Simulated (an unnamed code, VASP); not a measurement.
## HfC, level by level in two programs

```
CELL_PARAMETERS angstrom
0.00000 2.29358 2.29358
2.29358 0.00000 2.29358
2.29358 2.29358 0.00000
ATOMIC_POSITIONS crystal
Hf 0.50000 0.50000 0.50000
C 0.00000 0.00000 0.00000
```

Single points on this cell with VASP 6.6.1 and the unnamed code. Each row is one pair of runs. Alike in all rows: spin: off; k mesh: 10 × 10 × 10; smearing: fermi-dirac, width 0.05 eV.

| level | VASP's potentials, cutoff | unnamed code's potentials, cutoff | gap on the k mesh at the Fermi level (eV), VASP | gap on the k mesh at the Fermi level (eV), the unnamed code | pressure (GPa), VASP | pressure (GPa), the unnamed code |
| --- | --- | --- | --- | --- | --- | --- |
| PBE | VASP PAW PBE potentials, release 64 (Hf_pv, C), 520 eV | unnamed-code PAW, 420 eV | none | none | 10.1 | 10.6 |
| r2SCAN | VASP PAW PBE potentials, release 64 (Hf_pv, C), 520 eV | unnamed-code PAW, 500 eV | none | none | 8.2 | 9.2 |
| LDA | VASP PAW LDA potentials, release 64 (Hf_pv, C), 520 eV | unnamed-code PAW, 420 eV | none | ? | -1.8 | ? |

Question: Fill in what the unnamed code gave in row 3.

Answer: gap on the k mesh at the Fermi level (eV): none; pressure (GPa): -2.4.

A gap of «none» marks a metal or a gap that the smearing closes.

Caveats: the PAW data sets were made with another functional, which shifts forces and pressure a little (VASP); the PAW data sets come from PBE, with cores solved anew for the run's functional, which leaves a small shift of forces and pressure (unnamed code); the pressure holds a Pulay correction of +0.3 GPa for the finite cutoff (unnamed code).

Wall times: PBE single point in the unnamed code, 1.1 s on 2 threads; LDA single point in the unnamed code, 1.4 s on 2 threads; r2SCAN single point in the unnamed code, 2 s on one thread. They ran on various AMD EPYC, Arm Neoverse and Intel Xeon processors. The hosts were shared, and the unnamed code was a development build.
